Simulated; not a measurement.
# NbRu: further runs on the relaxed cell

The task here is to estimate one member of a computed series from the others.

Computed with an electronic-structure code (DFT PBE, scalar-relativistic, plane waves, PAW, unless a step's input says otherwise).

1 further run of the same task is left out (set aside as unsound or not needed).

### The starting structure

Symmetry: Pm-3m, No. 221, cubic system. Conventional cell: a = 3.173 Å, b = 3.173 Å, c = 3.173 Å, α = 90.00°, β = 90.00°, γ = 90.00°. Nb (site symmetry m-3m) has 8 Ru at 2.75 Å as nearest neighbours. Ru (site symmetry m-3m) is surrounded by 8 Nb at 2.75 Å.

Coordinates:

```xyz
2
Lattice="3.1733 0.0000 0.0000 0.0000 3.1733 0.0000 0.0000 0.0000 3.1733" Properties=species:S:1:pos:R:3 pbc="T T T"
Nb    0.0000    0.0000    0.0000
Ru    1.5867    1.5867    1.5867
```

This cell was relaxed beforehand with the same method: volume 15.98 Å³/atom, gap on the mesh none (metal).

The first run:

File input.yaml:

```yaml
crystal:
  lattice:
    - [3.1733168106, 0.0, 0.0]
    - [0.0, 3.1733168106, 0.0]
    - [0.0, 0.0, 3.1733168106]
  atoms:
    - { symbol: Nb, position: [0.0, 0.0, 0.0] }
    - { symbol: Ru, position: [0.5, 0.5, 0.5] }
basis:
  ecutwfc: 420
kpoints:
  mp_grid: { grid: [14, 14, 14] }
  band_path:
    path:
      - [[0.0, 0.0, 0.0], [0.0, 0.5, 0.0], [0.5, 0.5, 0.0], [0.0, 0.0, 0.0], [0.5, 0.5, 0.5], [0.0, 0.5, 0.0]]
      - [[0.5, 0.5, 0.5], [0.5, 0.5, 0.0]]
    npoints: 14
hamiltonian:
  xc: pbe
scf:
  occupations: { method: gaussian, width: 0.1 }
  n_extra_bands: 6
output:
  forces: true
  stress: true
  eigenvalues: true
  populations: true
  dos: { projected: true, de: 0.02, nscf_kmesh: { grid: [21, 21, 21] } }
  bader: true
  write_density: true
  write_potential: true
  elf: true
  volumetric_format: npy
```

On the command line:

```
$ dft run input.yaml --threads 1 --pin off --max-ram 2560MiB --backend cpu --events-out ev --progress --plain --runs-dir out
```

Steps of the session up to this table: Static run: bands, density of states and charges; Back to the database's cell; The cell scaled to 0.97 of its volume; The cell scaled to 1.03 of its volume; Volume × 0.94; Point at V/V0 = 1.06; The cell scaled to 0.91 of its volume; Volume × 1.10; The cell scaled to 0.88 of its volume.

One of the session's tables, all rows but one given; the rest of the session is left out.

It belongs to the step «Fit of the equation of state». 

| volume (Å³/atom) | energy above the lowest point (meV/atom) | pressure (GPa) |
| --- | --- | --- |
| 14.060 | 208.6 | 39.18 |
| 14.540 | 110.4 | 26.93 |
| 15.019 | 46.1 | 16.48 |
| 15.498 | 10.8 | 7.58 |
| 15.978 | 0.0 | 0.00 |
| 16.457 | ? | ? |
| 16.936 | 38.1 | -11.95 |
| 17.575 | 98.6 | -18.02 |

Estimate the missing values for volume (Å³/atom) = 16.457.

Worked estimate for «energy above the lowest point (meV/atom)». A straight line through the neighbours (15.978, 0.0) and (16.936, 38.1) gives 0.0 + (38.1 − 0.0) × (16.457 − 15.978) / (16.936 − 15.978) = 19.1; a parabola fitted to 4 rows on both sides gives 10.5.

**Answer.** energy above the lowest point (meV/atom): 10.1; pressure (GPa): -6.45. In «energy above the lowest point (meV/atom)» the line misses by +9.0 and the parabola by +0.4.

Wall times with 2 atoms in the input, where recorded: PBE single point (9 runs), 3.1 to 33 s each; PBE cell relaxation, 29 s. They ran on one thread of Intel Xeon Platinum 8375C (Ice Lake). This isn't a like-for-like benchmark. The hosts were shared, and the program was a development build.
